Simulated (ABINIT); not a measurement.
**AlAs in ABINIT: the effect of potentials**

AlAs:

```xyz
2
Lattice="0.0000 2.8304 2.8304 2.8304 0.0000 2.8304 2.8304 2.8304 0.0000" Properties=species:S:1:pos:R:3 pbc="T T T"
As    4.2456    4.2456    4.2456
Al    0.0000    0.0000    0.0000
```

Alike in all runs:

| Property | Result |
| --- | --- |
| Program | ABINIT 10.8.3 (patched build) |
| Task | band structure |
| Functional | r2SCAN |
| k mesh | 8 × 8 × 8 |
| Occupations | fermi-dirac, width 0.05 eV |
| Spin | no spin polarisation |

```tsv
potentials	cutoff	gap on the mesh (eV)	pressure (GPa)
Unnamed-code PAW PBE default generated set, frozen core	490 eV	1.80	0.6
JTH PAW PBE v2.0	490 eV	1.80	0.5
unnamed-code NC r2SCAN	1469 eV	1.80	0.6
SG15 NC PBE v1.2	1143 eV	?	?
PseudoDojo NC SR PBE v0.4.1 standard	1361 eV	1.81	0.5
```

**Question.** What does the run with potentials SG15 NC PBE v1.2 give?

**Answer.** gap on the mesh 1.70 eV; pressure 2.0 GPa.

Caveats: the PAW data sets were made with another functional, which shifts forces and pressure a little (some runs); the potentials were made for another functional, which shifts forces and pressure (some runs); the atomic spheres overlap (some runs); a meta-GGA on potentials with a model core is unreliable (some runs).

The runs don't all hold the same shells in valence.

Timing: 5 timed runs behind this (r2SCAN band structure; inputs of 2 atoms) needed 52 s to 12 min of wall time each (median 2.3 min), on 4 MPI ranks of Arm Neoverse V1. Launch command: `mpirun --bind-to none -np 4 abinit run.abi > log 2>&1`. The hosts were shared, so the times are rough.
